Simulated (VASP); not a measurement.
Input of a VASP 6.6.1 run:

The input INCAR:

```
PREC     = Accurate       # precision mode
ENCUT    = 520            # plane-wave cutoff, eV
EDIFF    = 1E-7           # SCF threshold, eV
ISMEAR   = 0              # smearing method
SIGMA    = 0.05           # smearing width, eV
LREAL    = F              # projectors in reciprocal space
LASPH    = T              # aspherical terms in the spheres
NELM     = 100            # most SCF steps
ALGO     = Fast           # electronic algorithm
ISIF     = 2              # what is computed and relaxed
LWAVE    = F              # write WAVECAR
LCHARG   = F              # write CHGCAR
LDIPOL   = T            
IDIPOL   = 3            
DIPOL    = 0.5 0.5 0.500
GGA      = PE             # functional
NBANDS   = 59             # bands
```

File KPOINTS:

```
Automatic mesh
0
Gamma
  9 9 1
```

File POSCAR:

```
Bi2Te2Se
1.0
    4.3506857628      0.0000000000      0.0000000000
   -2.1753428814      3.7678043944      0.0000000000
    0.0000000000      0.0000000000     32.8806200021
Te Bi Se
4 4 2
Direct
    0.0000000000      0.0000000000      0.2281164789
    0.3333333333      0.6666666667      0.4488466466
    0.6666666667      0.3333333333      0.5511530398
    0.0000000000      0.0000000000      0.7718830203
    0.3333333333      0.6666666667      0.2816074819
    0.0000000000      0.0000000000      0.3951271353
    0.0000000000      0.0000000000      0.6048751609
    0.6666666667      0.3333333333      0.7183943994
    0.6666666667      0.3333333333      0.3384156934
    0.3333333333      0.6666666667      0.6615809435
```

Potentials or basis: VASP PAW PBE potentials, release 64 (Te, Bi_d, Se).

Launch:

```bash
$ cat potpaw_PBE.64/Te/POTCAR potpaw_PBE.64/Bi_d/POTCAR potpaw_PBE.64/Se/POTCAR > POTCAR
$ mpirun -np 1 vasp_std > vasp.out
```

(1) Predict the largest force.

(2) Predict the band gap on the k mesh.

Answers

(1) 0.012 eV/Å.

(2) 0.72 eV, direct.

Caveat: spin-orbit coupling is left out, which as a rule narrows the gap of such compounds by several tenths of an eV.

The PBE single point behind this (10 atoms in its input) took 17 min (wall time) on one MPI rank of AMD EPYC 7R13 (Zen 3). The host was shared with other jobs, which can slow a run.
